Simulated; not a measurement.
Runs of the program on TePtSe. The structure is trigonal, space group P3m1 (No. 156). The conventional cell has a = 3.908 Å, b = 3.908 Å, c = 5.342 Å, α = 90.00°, β = 90.00°, γ = 120.00°. Pt (site symmetry 3m) has 3 Se at 2.59 Å and 3 Te at 2.65 Å as nearest neighbours. Te (site symmetry 3m) has 3 Pt at 2.65 Å as nearest neighbours. Se (site symmetry 3m) is surrounded by 3 Pt at 2.59 Å. The cell comes from a database or a generator and needn't be the stable form of this composition.

```csv
task,potentials or basis,k mesh,cutoff (eV),smearing,basis error allowed,mesh quality,gap on the mesh (eV),pressure (GPa),largest force (eV/Å)
elastic constants,"all-electron LAPW, scalar-relativistic",6 × 6 × 4,294,fermi-dirac 0.05 eV,0.002 eV/atom,coarse,none,-2.4,(a)
phonons,"all-electron LAPW, scalar-relativistic",8 × 8 × 5,294,fermi-dirac 0.05 eV,0.002 eV/atom,not flagged,none,-,0.11
density of states,all-electron PAW datasets made for the crystal,8 × 8 × 5,340,fermi-dirac 0.05 eV,-,not flagged,none,-2.4,0.11
single point,"all-electron LAPW, scalar-relativistic",5 × 5 × 3,273,fermi-dirac 0.03 eV,0.002 eV/atom,coarse,none,-2.4,0.20
```

Alike in all rows: level PBEsol; no spin polarisation; cell as given.

Q: Estimate the missing entries.

A: (a) 0.09.

Caveats: some runs use coarse meshes; the k mesh is thin for a metal, which can move the energy by tens of meV per atom (some runs); a metal's response needs a denser mesh (some runs); elastic constants of metals need much finer meshes, so these are rough (some runs); the program warned that the printed levels may be off, so bands, gaps and densities of states are rough (some runs); the density of states is complete only up to the lowest level of the last band computed (some runs).

A k mesh can miss the band edges, and the runs leave out spin-orbit coupling on Pt, Se, Te.

A gap of «none» marks a metal or a gap under the smearing width.

The runs don't all hold the same shells in valence.

Time and hardware: 4 timed runs behind this took 9.1 s to 5.8 min of wall time each, on 2 threads of Arm Neoverse V2. Among them: PBEsol single point (3 atoms), 9.1 s; PBEsol elastic-constant run (3 atoms), 3.4 min; PBEsol phonon run, 5.8 min. Launch command: `dft run input.yaml --threads 2 --pin off --max-ram 8192MiB --backend cpu --events-out ev --progress --plain --runs-dir out`. This isn't a like-for-like benchmark. The hosts were shared, so the times are rough. The program was a development build.
